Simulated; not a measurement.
# HfPOs: a trial structure relaxed, part 2 of 3

Aim: relax HfPOs from this start, structure listed in a database for this formula (P-62m, No. 189), and see where it ends.

DFT PBE, scalar-relativistic, plane waves, PAW.

## (3) Rough relaxation on the coarse mesh

Contents of input.yaml:

```yaml
crystal:
  lattice:
    - [6.3854334622, 0.0, 0.0]
    - [-3.1927167311, 5.5299475924, 0.0]
    - [0.0, 0.0, 3.82172124]
  atoms:
    - { symbol: Hf, position: [0.41669861, 0.41669861, 0.5] }
    - { symbol: Hf, position: [0.58330139, 0.0, 0.5] }
    - { symbol: Hf, position: [0.0, 0.58330139, 0.5] }
    - { symbol: P, position: [0.66666667, 0.33333333, 0.0] }
    - { symbol: P, position: [0.33333333, 0.66666667, 0.0] }
    - { symbol: P, position: [0.0, 0.0, 0.5] }
    - { symbol: Os, position: [0.75120277, 0.75120277, 0.0] }
    - { symbol: Os, position: [0.24879723, 0.0, 0.0] }
    - { symbol: Os, position: [0.0, 0.24879723, 0.0] }
basis:
  ecutwfc: 420
kpoints:
  mp_grid: { grid: [3, 3, 4] }
hamiltonian:
  xc: pbe
scf:
  occupations: { method: gaussian, width: 0.1 }
  lower_state_search: "off"
output:
  forces: true
  stress: true
  eigenvalues: true
relax:
  adjacent_minimum: "off"
  f_tol: 0.04
  max_steps: 70
  cell: { stress_tol: 0.4 }
```

On the command line:

```console
> dft run input.yaml --threads 1 --pin off --max-ram 2560MiB --backend cpu --events-out ev --progress --plain --runs-dir out
```

The program printed:

```text
Warning: RAYON_NUM_THREADS=1 ignored (pool sized by the plan → 1); use --threads N
Engine: dft, aarch64-unknown-linux-gnu
Pseudopotentials: kind: paw
Pseudopotential: Hf, paw, valence charge 26, recommended cutoff 420 eV (normal), Hf.paw
Pseudopotential: P, paw, valence charge 5, recommended cutoff 420 eV (normal), P.paw
Pseudopotential: Os, paw, valence charge 16, recommended cutoff 420 eV (normal), Os.paw
Functional definition: PBE
  parameter kappa = 0.804
  parameter beta = 0.06672455060314922
  exchange = pbe_x(kappa = kappa, mu = beta*pi^2/3)
  correlation = pbe_c(beta = beta)
Crystal: 9 atoms, lattice volume = 134.949 Å³
Basis set: ecut = 420 eV, 2653 PW (Γ), exchange–correlation on 90×90×54 points (8 copies of the dense FFT grid, shifted against one another)
Bands: 85, of which v1, the nominal top of the filled ones, is band 71 counted from 1 (70 counted from 0)
Symmetry: 12 space group operations
Space group: P-62m (ITA 189), of the structure as read, at distance tolerance 5.1e-5 Å
k-points: 9 of 36 (time reversal used)
Non-local potential: Hf, projectors of the file, l = 0: 3, l = 1: 2, l = 2: 2, l = 3: 3
Non-local potential: P, projectors of the file, l = 0: 2, l = 1: 2, l = 2: 2
Non-local potential: Os, projectors of the file, l = 0: 3, l = 1: 2, l = 2: 2, l = 3: 1
PAW form: soft (Blöchl's): semilocal exchange-correlation on the pseudo side does not see the compensation charge
PAW one-centre angular grid: Hf, 590 points (default); XC on 64 Gauss nodes
PAW one-centre angular grid: P, 110 points (default); XC on 64 Gauss nodes
PAW one-centre angular grid: Os, 590 points (default); XC on 64 Gauss nodes
Initial density: superposition of atomic densities (neutral atoms: chi_scale 0, normalization atom), corrected by the library's trained network
Initial wavefunctions: pseudopotential atomic-orbital guess
Functional: x = pbe(κ = 0.804, μ = 0.2195149727645171), c = pbe(β = 0.06672455060314922)
SCF iter   1: F=—  HF=-83592.506601 eV  |F-HF|=—  |Δ(HF+E_count)|=         —  Δρ=4.55e-3  dr2=1.82e-2  ethr=1.77e-3  ⟨swp⟩=5.2  Hψ=2543  notcnv=0  defer=1
preconditioner: auto → Kerker (q_TF=auto, 2.748 Å⁻¹)  [metal: Δε(μ)=0.006 eV  Ē_g=14.533 eV  σ=0.100 eV  W_gap=0.03  n_scr=44 (ndim 8)  ℏωp=33.7 eV  f_vac=0.000  D(μ)=8.78/eV (n_scr^D=100)]
SCF iter   2: F=—  HF=-83592.507171 eV  |F-HF|=—  |Δ(HF+E_count)|=   5.70e-4  Δρ=2.71e-3  dr2=7.70e-3  ethr=1.29e-5  ⟨swp⟩=2.0  Hψ=1164  notcnv=0  defer=1
SCF iter   3: F=—  HF=-83592.506989 eV  |F-HF|=—  |Δ(HF+E_count)|=   1.82e-4  Δρ=4.02e-4  dr2=2.70e-4  ethr=5.46e-6  ⟨swp⟩=2.0  Hψ=1099  notcnv=0  defer=1
SCF iter   4: F=—  HF=-83592.506959 eV  |F-HF|=—  |Δ(HF+E_count)|=   3.01e-5  Δρ=1.58e-4  dr2=3.10e-5  ethr=1.91e-7  ⟨swp⟩=2.0  Hψ=1221  notcnv=0  defer=1
SCF iter   5: F=—  HF=-83592.506862 eV  |F-HF|=—  |Δ(HF+E_count)|=   9.72e-5  Δρ=8.46e-5  dr2=9.39e-6  ethr=2.20e-8  ⟨swp⟩=2.4  Hψ=1340  notcnv=0  defer=1
SCF iter   6: F=—  HF=-83592.506856 eV  |F-HF|=—  |Δ(HF+E_count)|=   5.83e-6  Δρ=3.98e-5  dr2=2.33e-6  ethr=6.66e-9  ⟨swp⟩=2.1  Hψ=1105  notcnv=0  defer=1
SCF iter   7: F=—  HF=-83592.506855 eV  |F-HF|=—  |Δ(HF+E_count)|=   1.13e-6  Δρ=9.59e-6  dr2=1.66e-7  ethr=1.65e-9  ⟨swp⟩=2.0  Hψ=1187  notcnv=0  defer=1
SCF iter   8: F=-83592.506855 eV  HF=-83592.506855 eV  |F-HF|=5.06e-9  |Δ(HF+E_count)|=   5.74e-8  Δρ=1.26e-6  dr2=4.11e-9  ethr=7.09e-11  ⟨swp⟩=8.2  Hψ=3316  notcnv=0
SCF 1 converged in 8 iterations: F = -83592.506855 eV  dr2 = 4.11e-9
relax step   1: F+E_penalty+E_count = -83592.50685514 eV  Δ(F+E_penalty+E_count) = +0.000e0 eV  max|allowed force component| = 1.270e-1 eV/Å  Δτ_max = 0.0000 Å  P = +4.602 GPa  Ω = 134.949 Å³  (8 SCF iters, dr2 threshold 1.00e-7 eV, accepted)
Crystal: 9 atoms, lattice volume = 139.959 Å³
Basis set: ecut = 420 eV, 2749 PW (Γ), exchange–correlation on 90×90×54 points (8 copies of the dense FFT grid, shifted against one another)
Initial density: handed on by an earlier stage of this run
Initial wavefunctions: those handed on with the density
iter 1 solved again at ethr=1.35e-4 eV; its pass at ethr=3.10e-3 eV (dr2=1.90e-1 eV) is discarded
SCF iter   1: F=—  HF=-83592.542053 eV  |F-HF|=—  |Δ(HF+E_count)|=         —  Δρ=6.58e-3  dr2=2.00e-1  ethr=1.35e-4  ⟨swp⟩=1.1  Hψ=3262  notcnv=0
preconditioner: auto → Kerker (q_TF=auto, 2.732 Å⁻¹)  [metal: Δε(μ)=0.078 eV  Ē_g=14.391 eV  σ=0.100 eV  W_gap=0.40  n_scr=44 (ndim 8)  ℏωp=33.1 eV  f_vac=0.000  D(μ)=8.48/eV (n_scr^D=70)]
SCF iter   2: F=—  HF=-83592.524724 eV  |F-HF|=—  |Δ(HF+E_count)|=   1.73e-2  Δρ=3.63e-3  dr2=6.94e-2  ethr=1.35e-4  ⟨swp⟩=1.0  Hψ=765  notcnv=0
SCF iter   3: F=—  HF=-83592.515757 eV  |F-HF|=—  |Δ(HF+E_count)|=   8.97e-3  Δρ=7.64e-4  dr2=2.00e-3  ethr=4.92e-5  ⟨swp⟩=2.0  Hψ=867  notcnv=0
SCF iter   4: F=—  HF=-83592.515012 eV  |F-HF|=—  |Δ(HF+E_count)|=   7.46e-4  Δρ=4.89e-4  dr2=5.49e-4  ethr=1.42e-6  ⟨swp⟩=2.0  Hψ=1363  notcnv=0
SCF iter   5: F=—  HF=-83592.514670 eV  |F-HF|=—  |Δ(HF+E_count)|=   3.41e-4  Δρ=2.06e-4  dr2=8.96e-5  ethr=3.89e-7  ⟨swp⟩=2.0  Hψ=1181  notcnv=0
SCF iter   6: F=—  HF=-83592.514639 eV  |F-HF|=—  |Δ(HF+E_count)|=   3.07e-5  Δρ=3.35e-5  dr2=3.08e-6  ethr=6.35e-8  ⟨swp⟩=2.0  Hψ=1184  notcnv=0
SCF iter   7: F=-83592.514639 eV  HF=-83592.514639 eV  |F-HF|=2.62e-7  |Δ(HF+E_count)|=   2.52e-7  Δρ=1.04e-5  dr2=1.82e-7  ethr=6.38e-10  ⟨swp⟩=5.9  Hψ=3208  notcnv=0
SCF 2 converged in 7 iterations: F = -83592.514639 eV  dr2 = 1.82e-7
relax step   2: F+E_penalty+E_count = -83592.51463888 eV  Δ(F+E_penalty+E_count) = -7.784e-3 eV  max|allowed force component| = 7.861e-2 eV/Å  Δτ_max = 0.0083 Å  P = -3.924 GPa  Ω = 139.959 Å³  energy of the carried Pulay correction = -1.975e-3 eV  (7 SCF iters, dr2 threshold 9.00e-7 eV, accepted)
Crystal: 9 atoms, lattice volume = 137.635 Å³
Basis set: ecut = 420 eV, 2725 PW (Γ), exchange–correlation on 90×90×54 points (8 copies of the dense FFT grid, shifted against one another)
iter 1 solved again at ethr=2.98e-5 eV; its pass at ethr=3.10e-3 eV (dr2=4.20e-2 eV) is discarded
SCF iter   1: F=—  HF=-83592.551427 eV  |F-HF|=—  |Δ(HF+E_count)|=         —  Δρ=3.03e-3  dr2=4.10e-2  ethr=2.98e-5  ⟨swp⟩=1.0  Hψ=3329  notcnv=0
preconditioner: auto → Kerker (q_TF=auto, 2.739 Å⁻¹)  [metal: Δε(μ)=0.051 eV  Ē_g=14.481 eV  σ=0.100 eV  W_gap=0.27  n_scr=44 (ndim 8)  ℏωp=33.3 eV  f_vac=0.000  D(μ)=8.74/eV (n_scr^D=76)]
SCF iter   2: F=—  HF=-83592.547838 eV  |F-HF|=—  |Δ(HF+E_count)|=   3.59e-3  Δρ=1.67e-3  dr2=1.42e-2  ethr=2.91e-5  ⟨swp⟩=1.0  Hψ=765  notcnv=0
SCF iter   3: F=—  HF=-83592.545898 eV  |F-HF|=—  |Δ(HF+E_count)|=   1.94e-3  Δρ=2.98e-4  dr2=3.47e-4  ethr=1.01e-5  ⟨swp⟩=2.0  Hψ=860  notcnv=0
SCF iter   4: F=—  HF=-83592.545821 eV  |F-HF|=—  |Δ(HF+E_count)|=   7.69e-5  Δρ=2.13e-4  dr2=6.58e-5  ethr=2.46e-7  ⟨swp⟩=2.0  Hψ=1377  notcnv=0
SCF iter   5: F=—  HF=-83592.545747 eV  |F-HF|=—  |Δ(HF+E_count)|=   7.48e-5  Δρ=7.36e-5  dr2=7.69e-6  ethr=4.67e-8  ⟨swp⟩=2.0  Hψ=1264  notcnv=0
SCF iter   6: F=—  HF=-83592.545746 eV  |F-HF|=—  |Δ(HF+E_count)|=   9.82e-7  Δρ=1.49e-5  dr2=2.86e-7  ethr=6.38e-10  ⟨swp⟩=4.0  Hψ=3393  notcnv=0
SCF iter   7: F=-83592.545745 eV  HF=-83592.545745 eV  |F-HF|=5.25e-8  |Δ(HF+E_count)|=   3.38e-7  Δρ=4.57e-6  dr2=3.76e-8  ethr=2.03e-10  ⟨swp⟩=4.1  Hψ=2335  notcnv=0
SCF 3 converged in 7 iterations: F = -83592.545745 eV  dr2 = 3.76e-8
relax step   3: F+E_penalty+E_count = -83592.54574525 eV  Δ(F+E_penalty+E_count) = -3.111e-2 eV  max|allowed force component| = 7.997e-2 eV/Å  Δτ_max = 0.0044 Å  P = -0.140 GPa  Ω = 137.635 Å³  energy of the carried Pulay correction = -1.068e-3 eV  (7 SCF iters, dr2 threshold 9.00e-7 eV, accepted)
[... 12 lines left out ...]
relax step   4: F+E_penalty+E_count = -83592.54642350 eV  Δ(F+E_penalty+E_count) = -6.782e-4 eV  max|allowed force component| = 4.980e-2 eV/Å  Δτ_max = 0.0016 Å  P = +0.008 GPa  Ω = 137.544 Å³  energy of the carried Pulay correction = -1.032e-3 eV  (6 SCF iters, dr2 threshold 5.42e-7 eV, accepted)
[... 10 lines left out ...]
relax step   5: F+E_penalty+E_count = -83592.54654258 eV  Δ(F+E_penalty+E_count) = -1.191e-4 eV  max|allowed force component| = 4.721e-2 eV/Å  Δτ_max = 0.0054 Å  P = +0.048 GPa  Ω = 137.505 Å³  energy of the carried Pulay correction = -1.017e-3 eV  (6 SCF iters, dr2 threshold 1.55e-7 eV, accepted)
[... 10 lines left out ...]
relax step   6: F+E_penalty+E_count = -83592.54693806 eV  Δ(F+E_penalty+E_count) = -3.955e-4 eV  max|allowed force component| = 1.333e-2 eV/Å  Δτ_max = 0.0045 Å  P = +0.010 GPa  Ω = 137.537 Å³  energy of the carried Pulay correction = -1.029e-3 eV  (6 SCF iters, dr2 threshold 1.39e-7 eV, accepted)
Initial wavefunctions: pseudopotential atomic-orbital guess (no wavefunctions were taken with the density)
iter 1 solved again at ethr=8.43e-8 eV; its pass at ethr=3.10e-3 eV (dr2=1.19e-4 eV) is discarded
SCF iter   1: F=—  HF=-83592.548078 eV  |F-HF|=—  |Δ(HF+E_count)|=         —  Δρ=1.74e-4  dr2=1.24e-6  ethr=8.43e-8  ⟨swp⟩=3.0  Hψ=4511  notcnv=0
preconditioner: auto → Kerker (q_TF=auto, 2.740 Å⁻¹)  [metal: Δε(μ)=0.068 eV  Ē_g=14.472 eV  σ=0.100 eV  W_gap=0.34  n_scr=44 (ndim 8)  ℏωp=33.4 eV  f_vac=0.000  D(μ)=8.55/eV (n_scr^D=70)]
SCF iter   2: F=—  HF=-83592.548081 eV  |F-HF|=—  |Δ(HF+E_count)|=   2.76e-6  Δρ=8.95e-5  dr2=4.63e-7  ethr=8.82e-10  ⟨swp⟩=2.0  Hψ=1273  notcnv=0
SCF iter   3: F=—  HF=-83592.548098 eV  |F-HF|=—  |Δ(HF+E_count)|=   1.73e-5  Δρ=4.18e-5  dr2=9.50e-8  ethr=3.29e-10  ⟨swp⟩=2.0  Hψ=1006  notcnv=0
iter 4 did not close the SCF: its close was put off for the readings that it lacked (scf_convergence_deferred on its scf_iter line)
SCF iter   4: F=-83592.548103 eV  HF=-83592.548103 eV  |F-HF|=5.56e-9  |Δ(HF+E_count)|=   4.79e-6  Δρ=1.76e-6  dr2=1.85e-9  ethr=6.74e-11  ⟨swp⟩=2.0  Hψ=1394  notcnv=0
iter 5 did not close the SCF: its close was put off for the readings that it lacked (scf_convergence_deferred on its scf_iter line)
SCF iter   5: F=-83592.548103 eV  HF=-83592.548103 eV  |F-HF|=5.09e-10  |Δ(HF+E_count)|=   6.78e-9  Δρ=3.61e-7  dr2=2.91e-10  ethr=1.31e-12  ⟨swp⟩=2.1  Hψ=1377  notcnv=0
SCF iter   6: F=-83592.548103 eV  HF=-83592.548103 eV  |F-HF|=8.73e-11  |Δ(HF+E_count)|=  1.16e-10  Δρ=1.27e-7  dr2=3.06e-11  ethr=1.00e-12  ⟨swp⟩=2.6  Hψ=2444  notcnv=0
SCF 7 converged in 6 iterations: F = -83592.548103 eV  dr2 = 3.06e-11
relax step   7: F+E_penalty+E_count = -83592.54810275 eV  Δ(F+E_penalty+E_count) = -1.165e-3 eV  max|allowed force component| = 1.335e-2 eV/Å  Δτ_max = 0.0000 Å  P = +0.006 GPa  Ω = 137.537 Å³  stress off target by 5.30e-2 GPa  SCF on the basis re-selected at this cell (its energy is not comparable with the rows above)  (6 SCF iters)
basis re-selected at this cell: Δ(F+E_penalty+E_count) = -1.165e-3 eV, ΔP = -0.003 GPa vs the last step (what re-selecting the basis moved, of the pressure what is left beyond the Pulay correction that the steps carried, after the strain that the cell walked since its last selection, with what the two solves' SCF thresholds leave and, on support functions, any second-order correction that the steps lacked; it is no measure of the basis error at this ecutwfc). This SCF's stress stands 5.30e-2 GPa from its target on what of the cell is left free (relax.cell.stress_tol is 4.00e-1 GPa) and its largest allowed force component is 1.33e-2 eV/Å (relax.f_tol is 4.00e-2 eV/Å): within both
SCF converged after 6 iterations
Free energy (F): -83592.548103 eV
Harris-Foulkes:  -83592.548103 eV  (|F-HF|=8.73e-11)
Internal energy: -83592.505365 eV  (E = F + TS)
E sigma→0 (E₀):  -83592.526734 eV
Entropy (-TS):   -0.042738 eV (-4.749 meV/atom)
Fermi energy:    21.662855 eV
--- Per-component energies (eV) ---
  E_band       = 25.382354
  E_kinetic    = 3192.593323
  E_local      = -18821.018978  (includes V_loc(G=0)·N_el)
  E_nonlocal   = -3642.541930
  E_hartree    = 8761.518113
  E_xc         = -1895.030630
  E_vxc        = -1847.406462  (∫ρ·V_xc dr)
  E_paw        = -49525.261027  (= ΣΔE_a)
  E_vpaw       = 3620.719894  (= ΣTr[D̂ρ^β])
  E_aug_tail   = -0.000197  (compensation charges beyond the density's cutoff)
  E_ewald      = -21662.764040
  E_smearing   = -0.042738  (= −TS)
  E_closure    = 0.000000  (closes the sum)
  Σ components = -83592.548103   (vs F -83592.548103, Δ=0.00e0)
--- Forces (eV/Å), atoms counted from 1 ---
  atom   1  Hf     0.00235731     0.00408298     0.00000000
  atom   2  Hf    -0.00471462    -0.00000000    -0.00000000
  atom   3  Hf     0.00235731    -0.00408298    -0.00000000
  atom   4  P      0.00000000    -0.00000000     0.00000000
  atom   5  P     -0.00000000    -0.00000000     0.00000000
  atom   6  P      0.00000000     0.00000000    -0.00000000
  atom   7  Os    -0.00667298    -0.01155794     0.00000000
  atom   8  Os     0.01334596    -0.00000000     0.00000000
  atom   9  Os    -0.00667298     0.01155794     0.00000000
  max |Σ_I F_I| component: 5.03e-17 eV/Å
--- Stress (GPa, compression-positive) ---
        0.036069      -0.000000      -0.000000
        0.000000       0.036069      -0.000000
       -0.000000      -0.000000      -0.053009
  P = ⅓ Tr σ = 0.0064 GPa (0.064 kbar)
--- Band table (eV; the first three rows and the last of 9) ---
  k-point 0: bands = ["-64.3940", "-64.3739", "-64.3739", "-40.6132", "-40.5987", "-40.5987", "-24.2211", "-24.0066", "-24.0066", "-23.8432", "-23.8432", "-23.8061", "-23.7827", "-23.7392", "-23.7392", "-9.5265", "-9.3778", "-9.3778", "-9.3691", "-9.3301", "-9.3301", "-9.2312", "-9.1822", "-9.1822", "7.7122", "9.2868", "9.3568", "9.3980", "9.3980", "9.3985", "9.4172", "9.4172", "9.4222", "9.4222", "9.4354", "9.4354", "9.4369", "9.4369", "9.4375", "9.4379", "9.4460", "9.4460", "9.4489", "9.4489", "9.4516", "9.4522", "9.4556", "10.2219", "14.5509", "14.5509", "14.9297", "15.1345", "15.1345", "16.2989", "16.4076", "16.7321", "16.7321", "17.6156", "17.6156", "18.3554", "18.4537", "18.4537", "18.7728", "19.1952", "19.1952", "19.3085", "19.3085", "21.1239", "21.5205", "21.5864", "21.5864", "21.9190", "22.4171", "22.5499", "22.5499", "23.4749", "23.4749", "24.1548", "24.6574", "24.6574", "24.7692", "25.1513", "25.4332", "25.4742", "25.4742"]
  k-point 1: bands = ["-64.3939", "-64.3739", "-64.3739", "-40.6126", "-40.5979", "-40.5979", "-24.2200", "-24.0072", "-24.0072", "-23.8425", "-23.8425", "-23.8055", "-23.7888", "-23.7461", "-23.7461", "-9.5198", "-9.4195", "-9.3702", "-9.3702", "-9.3634", "-9.3634", "-9.2312", "-9.1798", "-9.1798", "8.3053", "9.3042", "9.3360", "9.4053", "9.4053", "9.4105", "9.4136", "9.4136", "9.4257", "9.4257", "9.4288", "9.4312", "9.4312", "9.4364", "9.4364", "9.4414", "9.4474", "9.4474", "9.4504", "9.4504", "9.4518", "9.4573", "9.6368", "10.0054", "14.5460", "15.0260", "15.0260", "15.4418", "15.5040", "15.5040", "16.3542", "16.3542", "16.5198", "17.7927", "17.7927", "17.7994", "17.7994", "17.8937", "18.7909", "19.2251", "19.2251", "20.1562", "20.1562", "20.9960", "21.4626", "21.6030", "21.6030", "22.4345", "22.4345", "22.5824", "22.6688", "22.9667", "23.4972", "23.4972", "24.0178", "24.0178", "25.4357", "25.8694", "26.1507", "26.1507", "26.6651"]
  k-point 2: bands = ["-64.3938", "-64.3738", "-64.3738", "-40.6119", "-40.5971", "-40.5971", "-24.2190", "-24.0077", "-24.0077", "-23.8417", "-23.8417", "-23.8048", "-23.7949", "-23.7530", "-23.7530", "-9.5131", "-9.4691", "-9.3972", "-9.3972", "-9.3617", "-9.3617", "-9.2312", "-9.1775", "-9.1775", "9.2053", "9.2327", "9.3446", "9.4007", "9.4101", "9.4101", "9.4111", "9.4128", "9.4128", "9.4266", "9.4266", "9.4300", "9.4300", "9.4365", "9.4365", "9.4449", "9.4484", "9.4484", "9.4516", "9.4518", "9.4518", "9.5454", "9.6954", "9.7992", "14.1853", "14.1981", "15.3615", "15.3615", "15.7327", "15.7327", "16.1739", "16.1739", "16.7306", "17.9658", "18.0408", "18.0408", "18.3252", "18.3252", "19.3359", "19.3359", "19.5833", "19.6934", "19.8782", "19.8782", "20.5139", "20.8495", "20.8495", "22.7048", "22.9829", "22.9829", "23.3034", "23.4122", "23.4122", "23.5801", "23.5801", "25.2467", "25.4117", "25.9708", "26.0589", "26.0589", "27.0874"]
  k-point 8: bands = ["-64.3938", "-64.3738", "-64.3738", "-40.6045", "-40.6045", "-40.5972", "-24.2179", "-24.0061", "-24.0061", "-23.8450", "-23.8450", "-23.8026", "-23.7974", "-23.7518", "-23.7518", "-9.4293", "-9.4293", "-9.4095", "-9.4095", "-9.4042", "-9.3107", "-9.2341", "-9.2317", "-9.2317", "9.1783", "9.2916", "9.2916", "9.4064", "9.4064", "9.4117", "9.4135", "9.4135", "9.4140", "9.4275", "9.4289", "9.4289", "9.4349", "9.4378", "9.4378", "9.4397", "9.4397", "9.4423", "9.4516", "9.4650", "9.4650", "9.6003", "9.8023", "9.8023", "13.0560", "14.7112", "14.7112", "15.7618", "15.7618", "15.9593", "16.5559", "16.5559", "16.6373", "18.3382", "18.3683", "18.5163", "18.5163", "18.5746", "18.7495", "18.7495", "19.3745", "19.3745", "19.9068", "20.0509", "20.0509", "20.3843", "20.3843", "22.4884", "22.8797", "23.8465", "23.8465", "24.4419", "24.6162", "24.6162", "24.6794", "24.6794", "25.0822", "25.3279", "25.3279", "25.9335", "26.2200"]
--- Relaxed structure (6 steps of the walk, 6 accepted, 1 SCFs on fresh bases) ---
  F+E_penalty+E_count = -83592.54810275 eV   max|allowed force component| = 1.335e-2 eV/Å   (the final SCF, on the basis selected at the relaxed cell)
  cell:  # Å, volume = 137.5369 Å³
    - [6.441196507903698, -2.0636472429793394e-18, -6.193762031400754e-34]
    - [-3.220598253951849, 5.578239806612216, -2.3319608041033693e-34]
    - [-3.7070047086264537e-34, -3.751847507521128e-34, 3.8278548817571574]
  atoms:
    - { symbol: Hf, position: [0.41599048702547176, 0.4159904870254718, 0.5000000000000001] }
    - { symbol: Hf, position: [0.5840095129745283, 1.1918624732074313e-22, 0.5000000000000001] }
    - { symbol: Hf, position: [5.551115123125783e-17, 0.5840095129745284, 0.5000000000000001] }
    - { symbol: P, position: [0.6666666666666667, 0.33333333333333337, -2.1382117680737565e-50] }
    - { symbol: P, position: [0.33333333333333337, 0.6666666666666667, -1.0691058840368783e-50] }
    - { symbol: P, position: [-2.1617574914200508e-20, 1.5249120218308402e-20, 0.5000000000000001] }
    - { symbol: Os, position: [0.7526706098003499, 0.7526706098003498, -4.276423536147513e-50] }
    - { symbol: Os, position: [0.24732939019965017, 4.661135539232429e-20, -1.6036588260553174e-50] }
    - { symbol: Os, position: [2.7755575615628914e-17, 0.24732939019965022, -2.6727647100921956e-51] }
```

Run time: 89 s. Hardware: 1 thread of Arm Neoverse V1, shared host; peak memory 0.42 GiB.

The steps of the relaxation:

| step | E - E(step 1) (eV/cell) | largest force component (eV/Å) | pressure (GPa) | volume (Å³) |
| --- | --- | --- | --- | --- |
| 1 | 0.0000 | 0.1270 | 4.60 | 134.95 |
| 2 | -0.0078 | 0.0786 | -3.92 | 139.96 |
| 3 | -0.0389 | 0.0800 | -0.14 | 137.63 |
| 4 | -0.0396 | 0.0498 | 0.01 | 137.54 |
| 5 | -0.0397 | 0.0472 | 0.05 | 137.51 |
| 6 | -0.0401 | 0.0133 | 0.01 | 137.54 |
| 7 | -0.0412 | 0.0133 | 0.01 | 137.54 |

Step 1 is the start. Step 7 repeats the geometry before it on a plane-wave basis chosen anew for that cell, so its energy need not be comparable with the rows above.

|  | before | after | change |
| --- | --- | --- | --- |
| a (Å) | 6.385 | 6.441 | +0.9 % |
| b (Å) | 6.385 | 6.441 | +0.9 % |
| c (Å) | 3.822 | 3.828 | +0.2 % |
| volume (Å³/atom) | 14.99 | 15.28 | +1.9 % |
| shortest distance (Å) | 2.444 | 2.471 | +1.1 % |
| space group (0.01 Å) | P-62m | P-62m | same |

Forces and stress were held to the start's 12 operations: a distortion of lower symmetry was not tested.

(Continued in part 3 of 3.)
